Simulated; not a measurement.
# Easy axis of TaCo₃ (Pm-3m)

```
CELL_PARAMETERS angstrom
3.67000 0.00000 0.00000
0.00000 3.67000 0.00000
0.00000 0.00000 3.67000
ATOMIC_POSITIONS crystal
Ta 0.00000 0.00000 0.00000
Co 0.00000 0.50000 0.50000
Co 0.50000 0.00000 0.50000
Co 0.50000 0.50000 0.00000
```

The geometry is a structure as deposited in COD, held fixed and not relaxed.

Functional, mesh and filling: PBE, 8×8×8 k mesh, Fermi–Dirac smearing of 0.05 eV. PAW means the unnamed code on its default frozen-core files. Site moments are integrated in spheres about the atoms. Start moments (μB): Co2 2, Co3 2, Co4 2.

Without spin–orbit coupling: Site moments (μB): Ta1 -0.16, Co2 0.60, Co3 0.60, Co4 0.60. Cell moment 1.46 μB.

Directions of the conventional cell, in Cartesian components: [001] = (0.000, 0.000, 1.000); [111] = (0.577, 0.577, 0.577); [110] = (0.707, 0.707, 0.000). Energies are per cell against [001], without the dipolar shape term.

```json
{"method": "PAW, force theorem, 12×12×12 (in doubt)", "E[111] − E[001] (meV)": "+0.003", "E[110] − E[001] (meV)": "+0.002"}
{"method": "PAW, the same by tetrahedra (in doubt)", "E[111] − E[001] (meV)": "+0.030", "E[110] − E[001] (meV)": "+0.002"}
```

These runs don't settle the anisotropy: E[111] − E[001] runs from +0.003 to +0.030 meV per cell with method and smearing or tetrahedra on one mesh, and one mesh can't show whether the sign holds. Over coarser sub-meshes the smeared unnamed-code force-theorem value scatters by 0.24 meV.

Orbital moments (μB) along the spin axis, positive when parallel to the atom's own spin moment:

```json
{"method, atom": "PAW, force theorem (spheres), Ta1", "[001]": "-0.011", "[111]": "-0.011", "[110]": "-0.011"}
{"method, atom": "PAW, force theorem (spheres), Co2", "[001]": "+0.033", "[111]": "+0.032", "[110]": "+0.032"}
{"method, atom": "PAW, force theorem (spheres), Co3", "[001]": "+0.033", "[111]": "+0.032", "[110]": "+0.032"}
{"method, atom": "PAW, force theorem (spheres), Co4", "[001]": "+0.031", "[111]": "+0.032", "[110]": "+0.033"}
```

Rows marked in doubt carry a warning or an error figure from the program that is large for this anisotropy.

Anisotropies move with the k mesh and the smearing, in metals most of all.

The unnamed-code runs typed with the search for lower states off end where their start leads. None of this fixes the real material's magnetic order: only patterns that fit the cell were computed, without spin fluctuations and on one mesh and smearing, with a functional that can overstate moments. Left out because it ended on other moments than the unnamed-code runs: Elk, anisotropy by the force theorem. Left out because they may lie on a higher state: PAW, spin–orbit coupling, moments along [001]; PAW, spin–orbit coupling, moments along [111].

Of two timed runs behind this (inputs of 4 atoms), the shorter needed 8.2 s of wall time and the longer 87 s, on 2 threads of Intel Xeon Platinum 8488C (Sapphire Rapids). Launch command: `dft run input.yaml --threads 2 --pin off --max-ram 6144MiB --backend cpu --events-out ev --progress --plain --runs-dir out`. The hosts were shared with other jobs. The unnamed code was a development build.
